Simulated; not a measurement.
## CuNiAu: changing the pressure

The cell as given:

The structure is trigonal, space group P3m1 (No. 156). Conventional cell: a = 2.746 Å, b = 2.746 Å, c = 6.341 Å, α = 90.00°, β = 90.00°, γ = 120.00°. Around Au (site symmetry 3m) lie 3 Ni at 2.71 Å and 3 Cu at 2.74 Å and 6 Au at 2.75 Å. Cu (site symmetry 3m) has 3 Ni at 2.48 Å and 3 Au at 2.74 Å and 6 Cu at 2.75 Å as nearest neighbours. Ni (site symmetry 3m) is surrounded by 3 Cu at 2.48 Å and 3 Au at 2.71 Å and 6 Ni at 2.75 Å.

The cell comes from a database or a generator and needn't be the stable form of this composition.

Kept alike: task relaxation of cell and atoms; functional PBEsol; k mesh 11 × 11 × 4; occupations fermi-dirac, width 0.05 eV; collinear spin, ferromagnetic start. Program: an electronic-structure code, all-electron LAPW, scalar-relativistic. The mesh is that of the run's cell of 3 atoms. No spin-orbit coupling.

| run | volume (Å³/atom) | first edge of the run's cell (Å) | third edge of the run's cell (Å) |
| --- | --- | --- | --- |
| A | 12.873 | 2.684 | 6.188 |
| B | 12.108 | 2.632 | 6.054 |
| C | 13.205 | 2.707 | 6.244 |
| D | 12.586 | 2.665 | 6.138 |

The relaxations keep at least the cell's symmetry (P3m1). For a metal such a mesh leaves the last digits unconverged. Runs of this series that gave no sound value for these columns are left out. The runs follow the start's structure, whether or not it is the stable one at these pressures. P is the pressure aimed at, which the runs meet within some hundredths to tenths of a GPa. The moments vanished: the runs ended non-magnetic.

Question: The runs differ in the pressure alone: 0; 5; 10; 20 GPa. Which run is which?

Answer: Run A is 5 GPa; run B is 20 GPa; run C is 0 GPa; run D is 10 GPa. The volume falls from 13.205 to 12.108 Å³/atom between 0 and 20 GPa. The volume falls ever more slowly, since the solid stiffens under load. At the pressures aimed at, which the runs meet within some tenths of a GPa, the step from 0 to 5 GPa gives a mean bulk modulus near 196 GPa, the last step 258 GPa. The first edge of the run's cell falls from 2.707 to 2.632 Å between 0 and 20 GPa. The third edge of the run's cell falls from 6.244 to 6.054 Å between 0 and 20 GPa.

Timing: 4 timed runs behind this (PBEsol cell relaxation; inputs of 3 atoms) needed 3.2 to 3.7 min of wall time each, on 4 threads of Arm Neoverse V2. Launch command: `dft run input.yaml --threads 4 --pin off --max-ram 12288MiB --backend cpu --events-out ev --progress --plain --runs-dir out`. The hosts were shared, so the times are rough. The program was a development build.
